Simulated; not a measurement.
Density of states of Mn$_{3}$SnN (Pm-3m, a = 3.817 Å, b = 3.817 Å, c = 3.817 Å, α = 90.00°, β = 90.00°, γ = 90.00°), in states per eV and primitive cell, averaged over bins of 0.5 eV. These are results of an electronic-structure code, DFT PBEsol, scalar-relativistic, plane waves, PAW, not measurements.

Cutoff 420 eV; k points 10×10×10 on the computed 5-atom cell (Γ-centred); Gaussian smearing, width 0.10 eV; collinear spin from starting moments 0.83 0.83 0.83 0 0 μB.

The cell is relaxed at this level. The states (both spins) are summed by tetrahedra on a 15×15×15 mesh at the self-consistent density. Energies are bin centres; the table starts no lower than −8 eV and ends at 6 eV, or lower where the solved bands end.

It is a metal at this level.

```
E − E_F (eV) total Mn 3d down Mn 3d up N 2p up Sn 5p up Sn 5p down N 2p down Mn 4s down Mn 4s up
       -7.80   2.16        0.30      0.33     0.51      0.07        0.07       0.52        0.06      0.06
       -7.30   2.46        0.34      0.38     0.62      0.08        0.08       0.63        0.05      0.05
       -6.80   2.32        0.32      0.34     0.64      0.05        0.06       0.68        0.04      0.03
       -6.30   2.42        0.31      0.31     0.74      0.04        0.04       0.83        0.02      0.02
       -5.80   1.35        0.11      0.13     0.42      0.06        0.04       0.50        0.01      0.01
       -5.30   0.82        0.12      0.22     0.05      0.17        0.10       0.05        0.03      0.04
       -4.80   2.01        0.35      0.53     0.06      0.44        0.35       0.06        0.06      0.07
       -4.30   2.53        0.45      0.73     0.04      0.56        0.51       0.05        0.06      0.06
       -3.80   4.13        0.60      1.85     0.02      0.84        0.61       0.03        0.04      0.03
       -3.30   2.99        1.52      0.64     0.01      0.00        0.70       0.02        0.03      0.01
       -2.80   1.74        0.56      1.09     0.02      0.00        0.00       0.00        0.01      0.02
       -2.30   3.09        1.03      1.89     0.01      0.01        0.00       0.01        0.02      0.02
       -1.80   5.78        1.62      3.75     0.08      0.06        0.01       0.01        0.02      0.06
       -1.30   6.31        3.12      2.71     0.03      0.05        0.06       0.06        0.07      0.06
       -0.80   6.96        2.34      4.17     0.01      0.04        0.10       0.04        0.06      0.03
       -0.30   3.04        1.74      1.13     0.01      0.01        0.04       0.02        0.04      0.00
        0.20   6.15        3.68      2.17     0.10      0.03        0.02       0.02        0.02      0.01
        0.70   5.58        2.24      2.57     0.27      0.22        0.02       0.06        0.01      0.05
        1.20   5.01        3.03      0.89     0.20      0.18        0.15       0.22        0.03      0.05
        1.70   3.00        1.48      0.47     0.13      0.14        0.19       0.19        0.05      0.06
        2.20   2.11        0.65      0.41     0.13      0.31        0.13       0.14        0.07      0.05
        2.70   2.35        0.51      0.56     0.16      0.38        0.27       0.12        0.05      0.05
        3.20   2.80        0.65      0.61     0.21      0.41        0.34       0.16        0.05      0.05
        3.70   2.34        0.69      0.32     0.13      0.26        0.37       0.19        0.05      0.05
        4.20   1.66        0.33      0.25     0.11      0.26        0.22       0.10        0.06      0.10
        4.70   1.33        0.30      0.11     0.05      0.13        0.23       0.10        0.15      0.07
        5.20   0.91        0.11      0.08     0.04      0.12        0.11       0.04        0.08      0.16
        5.70   1.02        0.11      0.04     0.03      0.05        0.13       0.04        0.18      0.18
```

The columns after the total are the main Löwdin projections on the occupied valence shells of the potentials; 6 others are left out. The rest of the total lies in those, in shells that are empty in the free atom, which aren't projected, and between the atoms.

Moments started parallel, and an antiferromagnetic order may lie lower.

Only this magnetic start was tried.

Cost: 1 run of about 1.7 core-minutes, on Arm Neoverse V1 (shared hosts).